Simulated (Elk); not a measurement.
## Density of states of DyZn

```cif
data_structure
_symmetry_space_group_name_H-M 'P 1'
_symmetry_Int_Tables_number 1
_cell_length_a 3.5450
_cell_length_b 3.5450
_cell_length_c 3.5450
_cell_angle_alpha 90.000
_cell_angle_beta 90.000
_cell_angle_gamma 90.000
_cell_volume 44.55
loop_
_atom_site_label
_atom_site_type_symbol
_atom_site_fract_x
_atom_site_fract_y
_atom_site_fract_z
_atom_site_occupancy
Dy1 Dy 0.00000 0.00000 0.00000 1
Zn1 Zn 0.50000 0.50000 0.50000 1
```

The runs use the primitive cell with vectors (3.545, 0.000, 0.000), (0.000, 3.545, 0.000), (0.000, 0.000, 3.545) Å, to which the k mesh refers.

The cell is the one relaxed in the Materials Project (mp-2303), not relaxed further here; entries there can be hypothetical.

Where the f shell is localised, expect the real compound to differ from this run without U.

Runs of this kind can end on a higher state of the open shell or of the magnetic order, so this needn't be the ground state of the method.

Spin–orbit coupling is left out, though it moves levels of the heavy atoms by tenths of an eV or more.

Method: DFT, PBE, all-electron APW+lo, Dirac cores, scalar-relativistic bands (Elk 11.2.3 with local patches).

Numerical set-up: a Γ-centred 9×9×9 k mesh, Fermi–Dirac smearing of 0.0272 eV, R·Kmax = 8 on the mean sphere radius, lmax = 10, spin-polarised from start moments Dy1 up, ending with a cell moment of 4.74 μB; no run of a second program bears this one out, and levels, gaps and moments can depend on Elk's basis and start.

States per eV and cell, averaged over 0.4 eV, from -5.9 to 3.9 eV, with energies (bin centres) from the Fermi level; empty bins are left out. The partial columns, the largest 4 alone, are parts inside the muffin-tin spheres by angular momentum, or the part between the spheres (interstitial), summed over atoms of an element and both spins.

| E (eV) | spin-up | spin-down | Dy f | interstitial | Dy d | Zn p |
| --- | --- | --- | --- | --- | --- | --- |
| -5.8 | 0.15 | 0.13 | 0.00 | 0.14 | 0.00 | 0.01 |
| -5.4 | 0.20 | 0.17 | 0.00 | 0.18 | 0.01 | 0.01 |
| -5.0 | 0.26 | 0.22 | 0.00 | 0.23 | 0.01 | 0.01 |
| -4.7 | 0.44 | 0.31 | 0.02 | 0.34 | 0.03 | 0.02 |
| -4.3 | 0.70 | 0.59 | 0.05 | 0.55 | 0.10 | 0.02 |
| -3.9 | 0.48 | 0.61 | 0.11 | 0.42 | 0.11 | 0.02 |
| -3.5 | 6.03 | 0.23 | 5.83 | 0.21 | 0.05 | 0.02 |
| -3.1 | 4.49 | 0.10 | 4.26 | 0.16 | 0.04 | 0.02 |
| -2.7 | 5.26 | 0.10 | 4.96 | 0.23 | 0.04 | 0.05 |
| -2.3 | 2.74 | 0.15 | 2.56 | 0.18 | 0.03 | 0.04 |
| -2.0 | 0.30 | 0.21 | 0.07 | 0.23 | 0.05 | 0.07 |
| -1.6 | 0.63 | 0.46 | 0.07 | 0.53 | 0.18 | 0.16 |
| -1.2 | 0.86 | 0.95 | 0.14 | 0.87 | 0.32 | 0.28 |
| -0.8 | 0.59 | 0.91 | 0.28 | 0.63 | 0.25 | 0.21 |
| -0.4 | 0.52 | 2.93 | 2.44 | 0.52 | 0.22 | 0.16 |
| 0.0 | 0.89 | 4.56 | 4.10 | 0.67 | 0.36 | 0.18 |
| 0.4 | 0.88 | 3.54 | 2.87 | 0.73 | 0.50 | 0.18 |
| 0.7 | 0.34 | 6.79 | 5.63 | 0.71 | 0.51 | 0.16 |
| 1.1 | 0.45 | 2.51 | 1.94 | 0.44 | 0.41 | 0.09 |
| 1.5 | 1.16 | 0.47 | 0.25 | 0.55 | 0.60 | 0.10 |
| 1.9 | 0.97 | 0.81 | 0.08 | 0.66 | 0.73 | 0.14 |
| 2.3 | 0.90 | 1.25 | 0.14 | 0.76 | 0.87 | 0.20 |
| 2.7 | 0.77 | 0.98 | 0.09 | 0.61 | 0.70 | 0.19 |
| 3.1 | 0.74 | 0.84 | 0.06 | 0.56 | 0.66 | 0.15 |
| 3.4 | 1.01 | 0.65 | 0.05 | 0.56 | 0.77 | 0.10 |
| 3.8 | 0.75 | 0.80 | 0.04 | 0.50 | 0.78 | 0.06 |

(1) Which of the resolved shells contributes most within 0.3 eV of the Fermi level?

(2) Where is the centre of the filled Dy f states between -15 eV and the top of the filled states?

Results:

(1) Dy f, with 69 % of all states there; Dy d follows with 9 %.

(2) -2.44 eV from the Fermi level.

The Elk run behind this (2 atoms in its input) took 5.8 min on one thread (processor not recorded). Command: `OMP_NUM_THREADS=1 elk`.
